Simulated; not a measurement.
YSi:

```xyz
4
Lattice="2.1433 -5.2838 0.0000 2.1433 5.2838 0.0000 0.0000 0.0000 3.8337" Properties=species:S:1:pos:R:3 pbc="T T T"
Y     2.1433   -3.7977    0.9584
Y     2.1433    3.7977    2.8752
Si    2.1433   -0.7981    0.9584
Si    2.1433    0.7981    2.8752
```

The cell is a database's computed one.

| Property | Result |
| --- | --- |
| Program | unnamed code |
| Task | relaxation of cell and atoms |
| Functional | RPBE |
| Potentials or basis | built-in PAW |
| Cutoff | 420 eV (not typed: the program's choice for these potentials) |
| k mesh | 7 × 7 × 7 |
| Occupations | fermi-dirac, width 0.05 eV |
| Spin | no spin polarisation |

At the start: volume 21.71 Å³/atom.

Question: How do energy, volume and symmetry change on relaxing?

Answer: It ends after 5 steps and the volume is 22.18 Å³/atom (+2.2 %); space group Cmcm (No. 63, to 0.05 Å).

The path:
| step | energy change (eV) | largest force (eV/Å) | volume (Å³) |
| --- | --- | --- | --- |
| 1 | 0.0000 | 0.0459 | 86.83 |
| 2 | -0.0109 | 0.0499 | 88.52 |
| 3 | -0.0113 | 0.0197 | 88.71 |
| 4 | -0.0114 | 0.0017 | 88.71 |
| 5 | -0.0115 | 0.0017 | 88.71 |

Final structure:
```yaml
crystal:
  lattice:
    - [2.15532, -5.31616, 0.00000]
    - [2.15532, 5.31616, 0.00000]
    - [0.00000, 0.00000, 3.87109]
  atoms:
    - { symbol: Y, position: [0.85986, 0.14014, 0.25000] }
    - { symbol: Y, position: [0.14014, 0.85986, 0.75000] }
    - { symbol: Si, position: [0.57597, 0.42403, 0.25000] }
    - { symbol: Si, position: [0.42403, 0.57597, 0.75000] }
```

Caveat: the plane-wave basis is chosen anew once the cell has moved, so the energies of steps on either side of that aren't comparable; the PAW data sets come from PBE, with cores solved anew for the run's functional, which leaves a small shift of forces and pressure.

Cost: the RPBE cell relaxation behind this (4 atoms in its input) took 12 s (wall time) on 2 threads of Intel Xeon Platinum 8488C (Sapphire Rapids), with a peak memory of 0.51 GiB. Command: `dft run input.yaml --threads 2 --pin off --max-ram 5632MiB --backend cpu --events-out ev --progress --plain --runs-dir out`. The host was shared, so the time is rough. The program was a development build.
